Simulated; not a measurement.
Calculated 17O NMR of the central transition for LiH₂BrO

Cell: a computed structure from the Materials Project (it need not be an observed phase), taken as it stands.

```cif
data_LiH2BrO
_symmetry_space_group_name_H-M 'Cmcm'
_symmetry_Int_Tables_number 63
_cell_length_a 8.1283
_cell_length_b 8.2011
_cell_length_c 8.0465
_cell_angle_alpha 90.000
_cell_angle_beta 90.000
_cell_angle_gamma 90.000
loop_
_atom_site_label
_atom_site_type_symbol
_atom_site_symmetry_multiplicity
_atom_site_Wyckoff_symbol
_atom_site_fract_x
_atom_site_fract_y
_atom_site_fract_z
Li1 Li 4 a 0.0000 0.0000 0.0000
Li3 Li 4 c 0.5000 0.8172 0.2500
H H 16 h 0.4052 0.8046 0.9413
Br Br 8 g 0.2485 0.0288 0.2500
O O 8 f 0.5000 0.7553 0.0003
```

One atom of each set is listed; the run and its k-mesh use a cell of 20 atoms with edges of 5.77, 5.77, 8.05 Å.

The numbers come from a DFT calculation (r2SCAN, plane waves and PAW, scalar-relativistic, 500 eV cutoff, Γ-centred 4×4×3 k-points, Fermi–Dirac smearing 0.02 eV).

17O has I = 5/2 and Q = -25.58 mb (Pyykkö 2018); at 35.2 T its Larmor frequency is ν₀ = 203.3 MHz. Only the quadrupole interaction is simulated: positions count from each site's isotropic chemical shift, and J coupling is left out, as are shift anisotropy and dipolar coupling, which fast spinning averages.

Simulated pattern of one O site (fast magic-angle spinning, Gaussian broadening 0.4 kHz):

offset (kHz), height and a bar:
```
   -6.456          0 
   -6.237          2 #
   -6.019          7 ##
   -5.800          9 ###
   -5.581         13 ####
   -5.363         19 ######
   -5.144         23 #######
   -4.925         25 #######
   -4.707         26 ########
   -4.488         28 ########
   -4.269         30 #########
   -4.050         32 ##########
   -3.832         36 ###########
   -3.613         46 ##############
   -3.394         74 ######################
   -3.176        100 ##############################
   -2.957         96 #############################
   -2.738         91 ###########################
   -2.520         94 ############################
   -2.301         86 ##########################
   -2.082         70 #####################
   -1.864         60 ##################
   -1.645         53 ################
   -1.426         48 ##############
   -1.207         45 #############
   -0.989         42 ############
   -0.770         39 ############
   -0.551         37 ###########
   -0.333         33 ##########
   -0.114         22 #######
    0.105          7 ##
    0.323          1
```

(1) Which |C_Q| and η does the pattern imply?

Answers

(1) The pattern spans 6.08 kHz before broadening and its centre of gravity is at -2.66 kHz, which fixes P_Q; the places of the horns and steps fix η. That gives P_Q = 9.50 MHz, |C_Q| = 8.71 MHz and η = 0.75. The sign of C_Q can't be read from the pattern.

The largest force is 0.6 eV/Å, so the atoms aren't at the calculated equilibrium and relaxing them would move these values.

The run took 36 s of wall time (36 s of CPU time) and 1.1 GiB at its peak, on 1 thread of Arm Neoverse V2 (aarch64; 8 cores open to the job, memory cap 2.5 GiB, no GPU), a shared host with a load of 0.4 a core.
